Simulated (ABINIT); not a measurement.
AgI (Iodargyrite) in ABINIT: the effect of functional

The system is AgI (Iodargyrite).

```
CELL_PARAMETERS angstrom
4.59000 0.00000 0.00000
-2.29500 3.97506 0.00000
0.00000 0.00000 7.52000
ATOMIC_POSITIONS crystal
I 0.33333 0.66667 0.50000
I 0.66667 0.33333 0.00000
Ag 0.33333 0.66667 0.13000
Ag 0.66667 0.33333 0.63000
```

Alike in all runs:

- Program: ABINIT 10.8.3 (patched build)
- Task: band structure
- k mesh: 7 × 7 × 4
- Occupations: fermi-dirac, width 0.05 eV
- Spin: no spin polarisation

Question: One run gave: gap on the mesh 1.24 eV; pressure -0.6 GPa; largest force 0.08 eV/Å. Which functional did it use?
A. PBEsol
B. r2SCAN
C. LDA

Answer: A.

```csv
functional,potentials or basis,cutoff,gap on the mesh (eV),pressure (GPa),largest force (eV/Å)
PBEsol,PseudoDojo NC SR PBEsol v0.4.1 standard,1116 eV,1.24,-0.6,0.08
LDA,JTH PAW LDA v2.0,463 eV,1.10,-2.2,0.08
r2SCAN,JTH PAW PBE v2.0,544 eV,1.82,1.2,0.09
```

Caveats: spin-orbit coupling is left out, which moves the levels of the heavy elements; the PAW data sets were made with another functional, which shifts forces and pressure a little (some runs).

The runs don't all hold the same shells in valence.

Runs at the PBE level aren't shown here.

Wall time of the runs with 4 atoms in the input: LDA band structure, 42 s; r2SCAN band structure, 2.5 min; PBEsol band structure, 5 min. They ran on 4 MPI ranks of Arm Neoverse V1. Launch command: `mpirun --bind-to none -np 4 abinit run.abi > log 2>&1`. This isn't a like-for-like benchmark. The hosts were shared with other jobs, which can slow a run.
